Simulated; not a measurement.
LiO:

```
O Li
1.0
     2.53812    0.00000    0.00000
     0.00000    2.53812    0.00000
     0.00000    0.00000    2.53812
O Li
1 1
Direct
  0.00000 0.00000 0.00000
  0.50000 0.50000 0.50000
```

The cell comes from a database or a generator and needn't be the stable form of this composition.

```yaml
Program: an electronic-structure code
Task: relaxation of cell and atoms
Functional: PBEsol
Potentials_or_basis: built-in PAW
Cutoff: "420 eV (not typed: the program's choice for these potentials)"
k_mesh: 10 × 10 × 10
Occupations: fermi-dirac, width 0.05 eV
Spin: no spin polarisation
```

At the start: volume 8.18 Å³/atom.

Task: Where does the relaxation end?

Result: It ends after 7 steps and the volume is 7.39 Å³/atom (-9.5 %); space group Pm-3m (No. 221, to 0.05 Å).

Step by step:
| step | energy change (eV) | largest force (eV/Å) | volume (Å³) |
| --- | --- | --- | --- |
| 1 | 0.0000 | 0.0000 | 16.35 |
| 2 | -0.0297 | 0.0000 | 15.70 |
| 3 | -0.0474 | 0.0000 | 14.78 |
| 4 | -0.0470 | 0.0000 | 14.88 |
| 5 | -0.0426 | 0.0000 | 14.88 |
| 6 | -0.0433 | 0.0000 | 14.79 |
| 7 | -0.0427 | 0.0000 | 14.79 |

Final structure:
```yaml
crystal:
  lattice:
    - [2.45464, 0.00000, 0.00000]
    - [0.00000, 2.45464, 0.00000]
    - [0.00000, 0.00000, 2.45464]
  atoms:
    - { symbol: O, position: [0.00000, 0.00000, 0.00000] }
    - { symbol: Li, position: [0.50000, 0.50000, 0.50000] }
```

Caveat: the plane-wave basis is chosen anew once the cell has moved, so the energies of steps on either side of that aren't comparable; the pressure holds a Pulay correction of +0.9 GPa for the finite cutoff; an odd number of electrons without spin polarisation forces a metal; a magnetic or distorted state may lie lower; the PAW data sets come from PBE, with cores solved anew for the run's functional, which leaves a small shift of forces and pressure.

Timing: the PBEsol cell relaxation behind this (2 atoms in its input) took 3 s of wall time on 2 threads of Arm Neoverse V1, with a peak memory of 0.27 GiB. Launch command: `dft run input.yaml --threads 2 --pin off --max-ram 5632MiB --backend cpu --events-out ev --progress --plain --runs-dir out`. The host was shared, so the time is rough. The program was a development build.
